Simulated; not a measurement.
# HfPbO3: the effect of target pressure

Crystal: HfPbO3.

```
Pb Hf O
1.0
     4.15548    0.00000    0.00000
     0.00000    4.15548    0.00000
     0.00000    0.00000    4.15548
Pb Hf O
1 1 3
Cartesian
  0.0000 0.0000 0.0000
  2.0777 2.0777 2.0777
  2.0777 2.0777 0.0000
  2.0777 0.0000 2.0777
  0.0000 2.0777 2.0777
```

The cell comes from a database or a generator and needn't be the stable form of this composition.

Alike in all runs:

* Program: an electronic-structure code
* Task: relaxation of cell and atoms
* Functional: PBEsol
* Potentials or basis: built-in PAW
* Cutoff: 420 eV (not typed: the program's choice for these potentials)
* k mesh: 7 × 7 × 7
* Occupations: fermi-dirac, width 0.05 eV
* Spin: no spin polarisation

Each run relaxes the cell or the atoms first.

| target pressure | relaxed volume (Å³/atom) | gap on the mesh (eV) |
| --- | --- | --- |
| 0 GPa | 13.98 | 2.71 |
| 2 GPa | 13.82 | 2.75 |
| 5 GPa | 13.61 | 2.79 |
| 10 GPa | 13.28 | 2.81 |
| 20 GPa | 12.74 | 2.84 |
| 30 GPa | ? | ? |

Task: What does the run with target pressure 30 GPa give?

Result: Relaxed volume 12.29 Å³/atom; gap on the mesh 2.87 eV.

Worked out: In Murnaghan's law V^(-B') rises as a straight line in P. The other rows fit best with B' = 4.3, V0 = 13.98 Å³/atom and B0 = 175 GPa, which gives 12.30 Å³/atom at 30 GPa, against the run's 12.29. A parabola through the other rows of the gap on the mesh, of slope -0.0107 eV per GPa there, extrapolates to 2.77 eV, against the run's 2.87.

Caveats: odd divisions of the mesh miss points on the zone boundary, where band edges often lie, so the gap on the mesh can be too wide; the plane-wave basis is chosen anew once the cell has moved, so the energies of steps on either side of that aren't comparable; spin-orbit coupling is left out, which as a rule narrows the gap of such compounds by several tenths of an eV; the PAW data sets come from PBE, with cores solved anew for the run's functional, which leaves a small shift of forces and pressure.

A k mesh can miss the band edges.

Cost: 6 timed runs behind this (PBEsol cell relaxation; inputs of 5 atoms) took 12 to 15 s of wall time each (median 13 s), on 2 threads of Arm Neoverse V2. Launch command: `dft run input.yaml --threads 2 --pin off --max-ram 5632MiB --backend cpu --events-out ev --progress --plain --runs-dir out`. The hosts were shared, so the times are rough. The program was a development build.
